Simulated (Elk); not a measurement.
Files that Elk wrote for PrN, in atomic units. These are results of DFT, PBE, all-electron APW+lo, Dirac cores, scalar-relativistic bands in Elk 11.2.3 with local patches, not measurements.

```
CELL_PARAMETERS angstrom
0.00000 2.57500 2.57500
2.57500 0.00000 2.57500
2.57500 2.57500 0.00000
ATOMIC_POSITIONS crystal
Pr 0.00000 0.00000 0.00000
N 0.50000 0.50000 0.50000
```

The geometry is COD entry 1538278, unchecked; take it as a test cell.

Sampling and basis: a Γ-centred 10×10×10 k mesh, Fermi–Dirac smearing of 0.0816 eV, R·Kmax = 8 on the mean sphere radius, lmax = 10, spin-polarised from start moments Pr1 up, ending with a cell moment of 0.03 μB; no run of a second program bears this one out, and levels, gaps and moments can depend on Elk's basis and start.

Semilocal functionals without a Hubbard term describe localised f shells poorly; where the shell is localised, the real material differs.

EVALCORE.OUT

```
Species :    1 (Pr), atom :    1
 n =  1, l =  0, k =  1 :   -1534.996190    
 n =  2, l =  0, k =  1 :   -246.5286579    
 n =  2, l =  1, k =  1 :   -232.9563926    
 n =  2, l =  1, k =  2 :   -215.2356739    
 n =  3, l =  0, k =  1 :   -52.93473085    
 n =  3, l =  1, k =  1 :   -47.16622963    
 n =  3, l =  1, k =  2 :   -43.65606629    
 n =  3, l =  2, k =  2 :   -33.59626591    
 n =  3, l =  2, k =  3 :   -32.84007514    
 n =  4, l =  0, k =  1 :   -10.23286792    
 n =  4, l =  1, k =  1 :   -8.071339958    
 n =  4, l =  1, k =  2 :   -7.310651103    
 n =  4, l =  2, k =  2 :   -3.759149814    
 n =  4, l =  2, k =  3 :   -3.624735144    
Species :    2 (N), atom :    1
 n =  1, l =  0, k =  1 :   -13.44929401
```

LINENGY.OUT

```
Species : 1 (Pr), atom : 1
 APW functions :
  l = 0, energy derivative = 0 :   0.1500000000    
  l = 1, energy derivative = 0 :   0.1500000000    
  l = 2, energy derivative = 0 :   0.1500000000    
  l = 3, energy derivative = 0 :   0.1500000000    
  l = 4, energy derivative = 0 :   0.1500000000    
  l = 5, energy derivative = 0 :   0.1500000000    
  l = 6, energy derivative = 0 :   0.1500000000    
  l = 7, energy derivative = 0 :   0.1500000000    
  l = 8, energy derivative = 0 :   0.1500000000    
  l = 9, energy derivative = 0 :   0.1500000000    
  l = 10, energy derivative = 0 :   0.1500000000    
 local-orbital functions :
  l.o. = 1, l = 0, energy derivative = 0 :   0.1500000000    
  l.o. = 1, l = 0, energy derivative = 1 :   0.1500000000    
  l.o. = 2, l = 1, energy derivative = 0 :   0.1500000000    
  l.o. = 2, l = 1, energy derivative = 1 :   0.1500000000    
  l.o. = 3, l = 2, energy derivative = 0 :   0.1500000000    
  l.o. = 3, l = 2, energy derivative = 1 :   0.1500000000    
  l.o. = 4, l = 3, energy derivative = 0 :   0.1500000000    
  l.o. = 4, l = 3, energy derivative = 1 :   0.1500000000    
  l.o. = 5, l = 0, energy derivative = 0 :   0.1500000000    
  l.o. = 5, l = 0, energy derivative = 0 :  -0.9232548478    
  l.o. = 6, l = 1, energy derivative = 0 :   0.1500000000    
  l.o. = 6, l = 1, energy derivative = 0 :  -0.2298472475    
  l.o. = 7, l = 3, energy derivative = 0 :   0.1500000000    
  l.o. = 7, l = 3, energy derivative = 1 :   0.1500000000    
  l.o. = 7, l = 3, energy derivative = 2 :   0.1500000000    
Species : 2 (N), atom : 1
 APW functions :
  l = 0, energy derivative = 0 :   0.1500000000    
  l = 1, energy derivative = 0 :   0.1500000000    
  l = 2, energy derivative = 0 :   0.1500000000    
  l = 3, energy derivative = 0 :   0.1500000000    
  l = 4, energy derivative = 0 :   0.1500000000    
  l = 5, energy derivative = 0 :   0.1500000000    
  l = 6, energy derivative = 0 :   0.1500000000    
  l = 7, energy derivative = 0 :   0.1500000000    
  l = 8, energy derivative = 0 :   0.1500000000    
  l = 9, energy derivative = 0 :   0.1500000000    
  l = 10, energy derivative = 0 :   0.1500000000    
 local-orbital functions :
  l.o. = 1, l = 0, energy derivative = 0 :   0.1500000000    
  l.o. = 1, l = 0, energy derivative = 1 :   0.1500000000    
  l.o. = 2, l = 1, energy derivative = 0 :   0.1500000000    
  l.o. = 2, l = 1, energy derivative = 1 :   0.1500000000    
  l.o. = 3, l = 0, energy derivative = 0 :   0.1500000000    
  l.o. = 3, l = 0, energy derivative = 0 :   0.1583371280    
  l.o. = 4, l = 1, energy derivative = 0 :   0.1500000000    
  l.o. = 4, l = 1, energy derivative = 1 :   0.1500000000    
  l.o. = 4, l = 1, energy derivative = 2 :   0.1500000000
```

LSJ.OUT

```
Expectation values are computed only over the muffin-tin
Species : 1 (Pr)
 atom : 1
  L :   0.1362673028E-16  0.4222472034E-17 -0.1112798005E-15
  S :    0.000000000       0.000000000     -0.1963906884E-01
  J :   0.1362673028E-16  0.4222472034E-17 -0.1963906884E-01
Species : 2 (N)
 atom : 1
  L :  -0.5325897783E-18 -0.6779207328E-18 -0.5607606927E-16
  S :    0.000000000       0.000000000      0.1376801343E-02
  J :  -0.5325897783E-18 -0.6779207328E-18  0.1376801343E-02
```

(1) The reference level, the Fermi level, lies at 0.37036 Ha. How far below it, in eV, is the 4s level of the first atom?

Answers

(1) 288.53 eV.

Timing: the Elk run behind this (2 atoms in its input) took 4.7 min (wall time) on one thread of AMD EPYC 7R43 (Zen 3). Launch command: `OMP_NUM_THREADS=1 elk`. The host was shared with other jobs.
